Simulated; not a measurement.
**NMR crystallography of KBr with Cs replacing K: given against relaxed positions**

Start: a supercell of KBr (CsCl type, Pm-3m) built from a computed structure from the Materials Project (it need not be an observed phase), with all atoms left at the host's positions.

```cif
data_CsK15Br16
_symmetry_space_group_name_H-M 'Fm-3m'
_symmetry_Int_Tables_number 225
_cell_length_a 16.1740
_cell_length_b 16.1740
_cell_length_c 16.1740
_cell_angle_alpha 90.000
_cell_angle_beta 90.000
_cell_angle_gamma 90.000
loop_
_atom_site_label
_atom_site_type_symbol
_atom_site_symmetry_multiplicity
_atom_site_Wyckoff_symbol
_atom_site_fract_x
_atom_site_fract_y
_atom_site_fract_z
Cs Cs 4 a 0.0000 0.0000 0.0000
K2 K 24 d 0.0000 0.2500 0.2500
K5 K 8 c 0.2500 0.2500 0.2500
K8 K 24 e 0.2500 0.5000 0.5000
K12 K 4 b 0.5000 0.5000 0.5000
Br17 Br 32 f 0.1250 0.1250 0.1250
Br21 Br 32 f 0.3750 0.3750 0.3750
```

One atom of each set is listed; the run and its k-mesh use a cell of 32 atoms with edges of 11.44, 11.44, 11.44 Å.

All values are calculated (DFT, PBE, plane waves and PAW, scalar-relativistic, 420 eV cutoff, Γ-centred 2×2×2 k-points, Fermi–Dirac smearing 0.01 eV), not measured.

The largest force at the start is 0.24 eV/Å. Relaxing the ions at fixed cell moves them by 0.094 Å at most (atom 29, Br) and 0.054 Å rms.

```
site  moved (Å)             first shell before                   first shell after  V_zz before (10²¹ V/m²)  η before
  Cs      0.000                 8 Br at 3.50 Å                      8 Br at 3.60 Å                     0.00         –
  K2      0.000                 8 Br at 3.50 Å                 8 Br at 3.47–3.51 Å                    0.020      0.90
  K8      0.052                 8 Br at 3.50 Å                 8 Br at 3.46–3.56 Å                    0.054      0.00
Br17      0.094  1 Cs at 3.50 Å, 7 K at 3.50 Å  7 K at 3.41–3.56 Å, 1 Cs at 3.60 Å                    -1.92      0.00
Br21      0.027                  8 K at 3.50 Å                  8 K at 3.46–3.53 Å                   -0.068      0.00
```

(1) How do the gradients change?

Results:

(1) 

| site | V_zz after | η after | change of V_zz |
| --- | --- | --- | --- |
| Cs | 0.00 | – | 0.00 |
| K2 | 0.11 | 0.97 | – |
| K8 | 0.14 | 0.00 | +0.09 |
| Br17 | -1.41 | 0.00 | +0.51 |
| Br21 | -0.39 | 0.00 | -0.32 |

The largest change of V_zz along a kept axis is on Br17, from -1.92 to -1.41. In per cent, |V_zz| changes by -27 on Br (all sites that start above 0.5). On K2 the largest principal value lies along another axis in the second run, so the two V_zz can't be compared directly. Other sites without a gradient aren't listed.

The defect repeats with the cell of 32 atoms, so it feels its images: sites between two images don't show the values beside a lone defect, and zeros or small values of η there can come from the images' arrangement. Without spin–orbit coupling (the program notes it for Cs) the gradients can shift by some per cent, and by up to a factor of two, as the program warns.
Before: The neighbours have not yet relaxed around the defect (largest force 0.24 eV/Å), so a real crystal will differ.
After: The relaxation keeps the site symmetry m-3m of the start, so the impurity can't leave its site; a start off the site could end lower.

Run times: of two timed runs behind this (inputs of 32 atoms), the shorter took 16 s of wall time and the longer 37 s, on one thread of AMD EPYC 9B45 (Zen 5). Launch command: `dft run input.yaml --threads 1 --pin off --max-ram 3072MiB --backend cpu --events-out ev --progress --plain --runs-dir out`. The machines were shared, so the times are rough. The program was a development build.
